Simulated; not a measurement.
# BP (F-43m): relaxation of cell and atoms with LDA

Aim: the relaxation of cell and atoms of BP with LDA.

Everything below comes from runs of the program. Logs are shortened: lines on timing, memory, paths and dates and some standing lists are left out, and cuts for length are marked.

## 1. The crystal as given

Symmetry: F-43m, No. 216, cubic system. Conventional cell: a = 4.538 Å, b = 4.538 Å, c = 4.538 Å, α = 90.00°, β = 90.00°, γ = 90.00°. P (site symmetry -43m) is surrounded by 4 B at 1.97 Å. B (site symmetry -43m) has 4 P at 1.97 Å as nearest neighbours.

## 2. Relaxation of cell and atoms, LDA, target pressure 30 GPa, at which the enthalpy is minimised

Contents of input.yaml:

```yaml
crystal:
  lattice:
    - [0.0, 2.269, 2.269]
    - [2.269, 0.0, 2.269]
    - [2.269, 2.269, 0.0]
  atoms:
    - { symbol: P, position: [0.75, 0.75, 0.75] }
    - { symbol: B, position: [0.0, 0.0, 0.0] }
kpoints:
  mp_grid: { grid: [10, 10, 10] }
scf:
  occupations: { method: fermi_dirac, width: 0.05 }
hamiltonian:
  xc: lda
  pseudopotentials: { kind: all_electron, lapw: { basis_error: 0.001 } }
output:
  forces: true
  stress: true
relax:
  f_tol: 0.02
  max_steps: 60
  cell: { p_target: 30.0 }
```

Potentials or basis: all-electron LAPW, scalar-relativistic.

Run with:

```bash
dft run input.yaml --threads 1 --pin off --max-ram 3072MiB --backend cpu --events-out ev --progress --plain --runs-dir out
```

The log of the run:

```text
Warning: RAYON_NUM_THREADS=1 ignored (pool sized by the plan → 1); use --threads N
The last accepted step is kept in <dir> (removed where the run ends without a failure and the disk answers)
LAPW: plane waves up to 8.930 Å⁻¹, error target 1.0e-3 eV per atom; small_component_spin mean_spin; B in spheres of 0.875 Å, 5 of its electrons in bands, Dirac shells []; P in spheres of 1.031 Å, 13 of its electrons in bands, Dirac shells [] (how accurate: hamiltonian.pseudopotentials.lapw.basis_error, Limitations)
Engine: dft, aarch64-unknown-linux-gnu
Pseudopotentials: kind: all_electron
Pseudopotential: P, LAPW, valence charge 13, lapw/all_electron/scalar/gaussian/P, Koelling and Harmon's equation, gaussian nucleus
Pseudopotential: B, LAPW, valence charge 5, lapw/all_electron/scalar/gaussian/B, Koelling and Harmon's equation, gaussian nucleus
Functional definition: SPW92
  exchange = slater_x
  correlation = pw_c
Crystal: 2 atoms, lattice volume = 23.363 Å³
Basis set: ecut = 303.8356641618485 eV, 283 PW (Γ), exchange–correlation at level 2
Bands: 13, of which v1, the nominal top of the filled ones, is band 9 counted from 1 (8 counted from 0)
Symmetry: 24 space group operations
Space group: F-43m (ITA 216), of the structure as read, at distance tolerance 2.9e-5 Å
k-points: 47 of 1000 (time reversal used)
Non-local potential: P, projectors of the file, none
Non-local potential: B, projectors of the file, none
Initial density: superposition of atomic densities (chi_scale 0.1, normalization cell, long waves kept (reshape's long-wave potential 0.00 eV rms))
Initial wavefunctions: plane waves of lowest kinetic energy (no species holds an atomic orbital)
Functional: x = slater, c = lda
iter 1 solved again at ethr=1.16e-2 eV; its pass at ethr=1.00e-1 eV (dr2=2.09e0 eV) is discarded
SCF iter   1: F=—  HF=-9951.104378 eV  |F-HF|=—  |Δ(HF+E_count)|=         —  Δρ=8.89e-2  dr2=2.10e0  ethr=1.16e-2  ⟨swp⟩=2.0  Hψ=4474  notcnv=0
preconditioner: auto → none  [insulator: Δε(μ)=1.988 eV  Ē_g=12.869 eV  σ=0.050 eV  W_gap=1.00  n_scr=8 (ndim 8)  ℏωp=21.7 eV  f_vac=0.000  D(μ)=0.00/eV (n_scr^D=0)  ε∞_Penn≈3.9]
iter 2 solved again at ethr=8.86e-4 eV; its pass at ethr=1.16e-2 eV (dr2=1.59e-1 eV) is discarded
SCF iter   2: F=—  HF=-9950.369106 eV  |F-HF|=—  |Δ(HF+E_count)|=   7.35e-1  Δρ=2.82e-2  dr2=1.60e-1  ethr=8.86e-4  ⟨swp⟩=2.0  Hψ=3186  notcnv=0
SCF iter   3: F=—  HF=-9950.316695 eV  |F-HF|=—  |Δ(HF+E_count)|=         —  Δρ=1.09e-2  dr2=1.93e-2  ethr=8.86e-4  ⟨swp⟩=2.0  Hψ=1651  notcnv=0
the basis was enlarged: its passes take 29.5 KiB over the memory plan, 1 of 1 planned eigensolver slots
SCF iter   4: F=—  HF=-9950.310900 eV  |F-HF|=—  |Δ(HF+E_count)|=   5.80e-3  Δρ=1.51e-3  dr2=2.06e-4  ethr=1.07e-4  ⟨swp⟩=2.5  Hψ=1689  notcnv=0
SCF iter   5: F=—  HF=-9950.310861 eV  |F-HF|=—  |Δ(HF+E_count)|=   3.91e-5  Δρ=1.50e-4  dr2=2.81e-6  ethr=1.15e-6  ⟨swp⟩=2.0  Hψ=1464  notcnv=0
SCF iter   6: F=-9950.310861 eV  HF=-9950.310861 eV  |F-HF|=1.58e-9  |Δ(HF+E_count)|=   3.75e-8  Δρ=9.35e-6  dr2=9.52e-9  ethr=1.56e-8  ⟨swp⟩=2.3  Hψ=1486  notcnv=0
SCF 1 converged in 6 iterations: F = -9950.310861 eV  dr2 = 9.52e-9
relax step   1: F+E_penalty+E_count = -9950.31086057 eV  Δ(F+E_penalty+E_count) = +0.000e0 eV  max|allowed force component| = 1.295e-16 eV/Å  Δτ_max = 0.0000 Å  P = -5.241 GPa  Ω = 23.363 Å³  (6 SCF iters, accepted)
Crystal: 2 atoms, lattice volume = 20.713 Å³
Basis set: ecut = 329.22611450753817 eV, 283 PW (Γ), exchange–correlation at level 2
Initial density: handed on by an earlier stage of this run
Initial wavefunctions: those handed on with the density
iter 1 solved again at ethr=2.58e-4 eV; its pass at ethr=1.00e-1 eV (dr2=4.64e-2 eV) is discarded
SCF iter   1: F=—  HF=-9950.238474 eV  |F-HF|=—  |Δ(HF+E_count)|=         —  Δρ=1.33e-2  dr2=4.64e-2  ethr=2.58e-4  ⟨swp⟩=3.0  Hψ=2920  notcnv=0
preconditioner: auto → none  [insulator: Δε(μ)=1.163 eV  Ē_g=13.647 eV  σ=0.050 eV  W_gap=1.00  n_scr=8 (ndim 8)  ℏωp=23.1 eV  f_vac=0.000  D(μ)=0.00/eV (n_scr^D=0)  ε∞_Penn≈3.9]
iter 2 solved again at ethr=7.59e-6 eV; its pass at ethr=2.58e-4 eV (dr2=1.37e-3 eV) is discarded
SCF iter   2: F=—  HF=-9950.220909 eV  |F-HF|=—  |Δ(HF+E_count)|=   1.76e-2  Δρ=2.36e-3  dr2=1.37e-3  ethr=7.59e-6  ⟨swp⟩=2.0  Hψ=2959  notcnv=0
SCF iter   3: F=—  HF=-9950.220300 eV  |F-HF|=—  |Δ(HF+E_count)|=   6.09e-4  Δρ=9.24e-4  dr2=1.73e-4  ethr=7.59e-6  ⟨swp⟩=2.0  Hψ=1458  notcnv=0
SCF iter   4: F=—  HF=-9950.220265 eV  |F-HF|=—  |Δ(HF+E_count)|=   3.45e-5  Δρ=2.28e-4  dr2=4.38e-6  ethr=9.58e-7  ⟨swp⟩=2.5  Hψ=1500  notcnv=0
SCF iter   5: F=-9950.220266 eV  HF=-9950.220266 eV  |F-HF|=1.76e-9  |Δ(HF+E_count)|=   7.57e-7  Δρ=1.06e-5  dr2=9.46e-9  ethr=2.43e-8  ⟨swp⟩=2.0  Hψ=1457  notcnv=0
SCF 2 converged in 5 iterations: F = -9950.220266 eV  dr2 = 9.46e-9
relax step   2: F+E_penalty+E_count = -9950.22026580 eV  Δ(F+E_penalty+E_count) = +9.059e-2 eV  max|allowed force component| = 1.573e-16 eV/Å  Δτ_max = 0.0000 Å  P = +18.387 GPa  Ω = 20.713 Å³  (5 SCF iters, accepted)
Crystal: 2 atoms, lattice volume = 19.621 Å³
Basis set: ecut = 341.3329036945542 eV, 283 PW (Γ), exchange–correlation at level 2
iter 1 solved again at ethr=5.18e-5 eV; its pass at ethr=1.00e-1 eV (dr2=9.33e-3 eV) is discarded
SCF iter   1: F=—  HF=-9950.051615 eV  |F-HF|=—  |Δ(HF+E_count)|=         —  Δρ=6.24e-3  dr2=9.34e-3  ethr=5.18e-5  ⟨swp⟩=2.9  Hψ=2909  notcnv=0
preconditioner: auto → none  [insulator: Δε(μ)=1.022 eV  Ē_g=14.064 eV  σ=0.050 eV  W_gap=1.00  n_scr=8 (ndim 8)  ℏωp=23.7 eV  f_vac=0.000  D(μ)=0.00/eV (n_scr^D=0)  ε∞_Penn≈3.8]
iter 2 solved again at ethr=1.40e-6 eV; its pass at ethr=5.18e-5 eV (dr2=2.51e-4 eV) is discarded
SCF iter   2: F=—  HF=-9950.048106 eV  |F-HF|=—  |Δ(HF+E_count)|=   3.51e-3  Δρ=1.07e-3  dr2=2.52e-4  ethr=1.40e-6  ⟨swp⟩=2.0  Hψ=2935  notcnv=0
SCF iter   3: F=—  HF=-9950.048004 eV  |F-HF|=—  |Δ(HF+E_count)|=   1.02e-4  Δρ=4.47e-4  dr2=3.41e-5  ethr=1.40e-6  ⟨swp⟩=2.0  Hψ=1457  notcnv=0
SCF iter   4: F=—  HF=-9950.047999 eV  |F-HF|=—  |Δ(HF+E_count)|=   5.21e-6  Δρ=1.04e-4  dr2=8.42e-7  ethr=1.90e-7  ⟨swp⟩=2.2  Hψ=1473  notcnv=0
SCF iter   5: F=-9950.047999 eV  HF=-9950.047999 eV  |F-HF|=5.93e-10  |Δ(HF+E_count)|=   1.54e-7  Δρ=4.38e-6  dr2=1.46e-9  ethr=4.68e-9  ⟨swp⟩=2.0  Hψ=1457  notcnv=0
SCF 3 converged in 5 iterations: F = -9950.047999 eV  dr2 = 1.46e-9
relax step   3: F+E_penalty+E_count = -9950.04799880 eV  Δ(F+E_penalty+E_count) = +1.723e-1 eV  max|allowed force component| = 1.180e-16 eV/Å  Δτ_max = 0.0000 Å  P = +32.714 GPa  Ω = 19.621 Å³  (5 SCF iters, accepted)
Crystal: 2 atoms, lattice volume = 19.811 Å³
Basis set: ecut = 339.1436508723705 eV, 283 PW (Γ), exchange–correlation at level 2
iter 1 solved again at ethr=1.64e-6 eV; its pass at ethr=1.00e-1 eV (dr2=2.94e-4 eV) is discarded
SCF iter   1: F=—  HF=-9950.085327 eV  |F-HF|=—  |Δ(HF+E_count)|=         —  Δρ=1.10e-3  dr2=2.96e-4  ethr=1.64e-6  ⟨swp⟩=3.0  Hψ=2924  notcnv=0
preconditioner: auto → none  [insulator: Δε(μ)=0.977 eV  Ē_g=13.974 eV  σ=0.050 eV  W_gap=1.00  n_scr=8 (ndim 8)  ℏωp=23.6 eV  f_vac=0.000  D(μ)=0.00/eV (n_scr^D=0)  ε∞_Penn≈3.9]
iter 2 solved again at ethr=4.42e-8 eV; its pass at ethr=1.64e-6 eV (dr2=7.96e-6 eV) is discarded
SCF iter   2: F=—  HF=-9950.085217 eV  |F-HF|=—  |Δ(HF+E_count)|=   1.10e-4  Δρ=1.90e-4  dr2=7.96e-6  ethr=4.42e-8  ⟨swp⟩=2.0  Hψ=2758  notcnv=0
SCF iter   3: F=—  HF=-9950.085213 eV  |F-HF|=—  |Δ(HF+E_count)|=   3.14e-6  Δρ=7.94e-5  dr2=1.10e-6  ethr=4.42e-8  ⟨swp⟩=2.0  Hψ=1457  notcnv=0
SCF iter   4: F=-9950.085213 eV  HF=-9950.085213 eV  |F-HF|=3.93e-9  |Δ(HF+E_count)|=   1.61e-7  Δρ=1.85e-5  dr2=2.69e-8  ethr=6.12e-9  ⟨swp⟩=2.2  Hψ=1473  notcnv=0
SCF 4 converged in 4 iterations: F = -9950.085213 eV  dr2 = 2.69e-8
relax step   4: F+E_penalty+E_count = -9950.08521332 eV  Δ(F+E_penalty+E_count) = -3.721e-2 eV  max|allowed force component| = 8.211e-17 eV/Å  Δτ_max = 0.0000 Å  P = +29.969 GPa  Ω = 19.811 Å³  (4 SCF iters, accepted)
iter 1 solved again at ethr=1.49e-10 eV; its pass at ethr=1.00e-1 eV (dr2=2.68e-8 eV) is discarded
SCF iter   1: F=—  HF=-9950.085214 eV  |F-HF|=—  |Δ(HF+E_count)|=         —  Δρ=1.86e-5  dr2=2.71e-8  ethr=1.49e-10  ⟨swp⟩=6.0  Hψ=3412  notcnv=0
preconditioner: auto → none  [insulator: Δε(μ)=0.987 eV  Ē_g=13.976 eV  σ=0.050 eV  W_gap=1.00  n_scr=8 (ndim 8)  ℏωp=23.6 eV  f_vac=0.000  D(μ)=0.00/eV (n_scr^D=0)  ε∞_Penn≈3.9]
SCF iter   2: F=-9950.085214 eV  HF=-9950.085214 eV  |F-HF|=1.18e-9  |Δ(HF+E_count)|=  3.00e-10  Δρ=9.37e-6  dr2=7.06e-9  ethr=1.49e-10  ⟨swp⟩=2.0  Hψ=1457  notcnv=0
SCF 5 converged in 2 iterations: F = -9950.085214 eV  dr2 = 7.06e-9
relax step   5: F+E_penalty+E_count = -9950.08521352 eV  Δ(F+E_penalty+E_count) = -1.982e-7 eV  max|allowed force component| = 1.457e-16 eV/Å  Δτ_max = 0.0000 Å  P = +29.970 GPa  Ω = 19.811 Å³  stress off target by 3.03e-2 GPa  SCF on the basis re-selected at this cell (its energy is not comparable with the rows above)  (2 SCF iters)
basis re-selected at this cell: Δ(F+E_penalty+E_count) = -1.982e-7 eV, ΔP = +0.000 GPa vs the last step (what re-selecting the basis moved, after the strain that the cell walked since its last selection, with what the two solves' SCF thresholds leave and, on support functions, any second-order correction that the steps lacked; it is no measure of the basis error at this ecutwfc). This SCF's stress stands 3.03e-2 GPa from its target on what of the cell is left free (relax.cell.stress_tol is 5.00e-2 GPa) and its largest allowed force component is 1.46e-16 eV/Å (relax.f_tol is 2.00e-2 eV/Å): within both
SCF converged after 2 iterations
Free energy (F): -9950.085214 eV
Harris-Foulkes:  -9950.085214 eV  (|F-HF|=1.18e-9)
Internal energy: -9950.085213 eV  (E = F + TS)
E sigma→0 (E₀):  -9950.085213 eV
Entropy (-TS):   -0.000001 eV (-0.000 meV/atom)
Fermi energy:    12.998460 eV
--- Per-component energies (eV) ---
  E_band       = -1217.701722
  E_kinetic    = 9980.706665
  E_xc         = -709.764519
  E_electrostatic = -19221.027359  (all electrons and nuclei)
  E_smearing   = -0.000001  (= −TS)
  E_closure    = 0.000000  (closes the sum)
  E_atoms      = -9935.935232  (free atoms, spherical and without spin; not in F)
  Σ components = -9950.085214   (vs F -9950.085214, Δ=0.00e0)
  Basis errors (estimates in eV, not in F): energy 7.5e-4 per atom: plane waves 7.0e-4 (4.3e-4 summed), levels above the bands 1.5e-60, relativity 7.1e-9, radial functions 4.6e-5, core shells 4.9e-13; eigenvalues (radial functions only) 1.5e-6; not estimated: angular momenta, meshes, grids; target (lapw.basis_error) 1.0e-3; muffin-tin radii B 0.829 Å, P 0.976 Å
--- Forces (eV/Å), atoms counted from 1 ---
  atom   1  P     -0.00000000    -0.00000000    -0.00000000
  atom   2  B     -0.00000000     0.00000000     0.00000000
  max |Σ_I F_I| component: 7.40e-17 eV/Å
--- Stress (GPa, compression-positive) ---
       29.969713       0.000000       0.000000
        0.000000      29.969713       0.000000
        0.000000       0.000000      29.969713
  P = ⅓ Tr σ = 29.9697 GPa (299.697 kbar)
--- Relaxed structure (4 steps of the walk, 4 accepted, 1 SCFs on fresh bases) ---
  F+E_penalty+E_count = -9950.08521352 eV   max|allowed force component| = 1.457e-16 eV/Å   (the final SCF, on the basis selected at the relaxed cell)
  cell:  # Å, volume = 19.8114 Å³
    - [2.4204787278384937e-33, 2.1476426762196987, 2.1476426762196987]
    - [2.1476426762196987, 3.706971696460804e-33, 2.1476426762196987]
    - [2.1476426762196987, 2.1476426762196987, 1.3885773972114988e-33]
  atoms:
    - { symbol: P, position: [0.75, 0.75, 0.75] }
    - { symbol: B, position: [2.2988366091003797e-35, -2.2988366091003797e-35, -1.184785021613273e-34] }
```

It took 17 s on 1 thread of Arm Neoverse V1, shared host; peak memory 0.24 GiB.

Results:

| Property | Result |
| --- | --- |
| Free energy | -9950.0852 eV |
| Relaxed volume | 9.91 Å³/atom |
| Relaxed cell | a = 3.037 Å, b = 3.037 Å, c = 3.037 Å, α = 60.00°, β = 60.00°, γ = 60.00° |
| Space group after relaxing (to 0.05 Å) | F-43m (No. 216) |
| Energy change on relaxing (the enthalpy is what falls) | +112.8 meV/atom |
| Ionic steps | 5 |
| Pressure after relaxing | 30.0 GPa |
| Band gap on the k mesh | 0.99 eV |

Step by step:
| step | energy change (eV) | largest force (eV/Å) | volume (Å³) |
| --- | --- | --- | --- |
| 1 | 0.0000 | 0.0000 | 23.36 |
| 2 | 0.0906 | 0.0000 | 20.71 |
| 3 | 0.2629 | 0.0000 | 19.62 |
| 4 | 0.2256 | 0.0000 | 19.81 |
| 5 | 0.2256 | 0.0000 | 19.81 |

Final structure:
```
CELL_PARAMETERS angstrom
0.00000 2.14764 2.14764
2.14764 0.00000 2.14764
2.14764 2.14764 0.00000
ATOMIC_POSITIONS crystal
P 0.75000 0.75000 0.75000
B 0.00000 0.00000 0.00000
```

Caveat: the volume moved by over 15 %.
